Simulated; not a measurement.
# BaAs$_{2}$Pd$_{2}$ at several levels of theory

One geometry, relaxed with PBE, and single points on it; plane waves with PAW potentials, scalar-relativistic unless the row names spin-orbit coupling. No spin polarisation. Meshes are on the primitive cell of 5 atoms. Gaps are the least over mesh and band path; pressure is positive in compression. Smearing is Gaussian, 0.10 eV.

```cif
data_structure
_symmetry_space_group_name_H-M 'P 1'
_symmetry_Int_Tables_number 1
_cell_length_a 4.4106
_cell_length_b 4.4106
_cell_length_c 5.7789
_cell_angle_alpha 90.000
_cell_angle_beta 90.000
_cell_angle_gamma 90.000
_cell_volume 112.42
loop_
_atom_site_label
_atom_site_type_symbol
_atom_site_fract_x
_atom_site_fract_y
_atom_site_fract_z
_atom_site_occupancy
Ba1 Ba 0.00000 0.00000 0.00000 1
As1 As 0.50000 0.50000 0.73260 1
As2 As 0.50000 0.50000 0.26740 1
Pd1 Pd 0.50000 0.00000 0.50000 1
Pd2 Pd 0.00000 0.50000 0.50000 1
```

```json
{"level": "PBE", "cutoff (eV)": "420", "k mesh": "8×8×6", "gap (eV)": "0", "pressure (GPa)": "0.0", "rough cost with bands (core-min)": "1.7"}
```

Problem. What do r2SCAN, PBE with spin-orbit coupling, LDA give on the same cell?

Solution.
```json
{"level": "r2SCAN", "cutoff (eV)": "500", "k mesh": "8×8×6", "gap (eV)": "0", "pressure (GPa)": "-1.5", "rough cost with bands (core-min)": "2.8"}
{"level": "PBE with spin-orbit coupling", "cutoff (eV)": "420", "k mesh": "8×8×6", "gap (eV)": "0", "pressure (GPa)": "0.0", "rough cost with bands (core-min)": "5"}
{"level": "LDA", "cutoff (eV)": "420", "k mesh": "8×8×6", "gap (eV)": "0", "pressure (GPa)": "-6.6", "rough cost with bands (core-min)": "1.8"}
```

Spin-orbit coupling is left out except in a row that names it, which matters for the bands of heavy elements.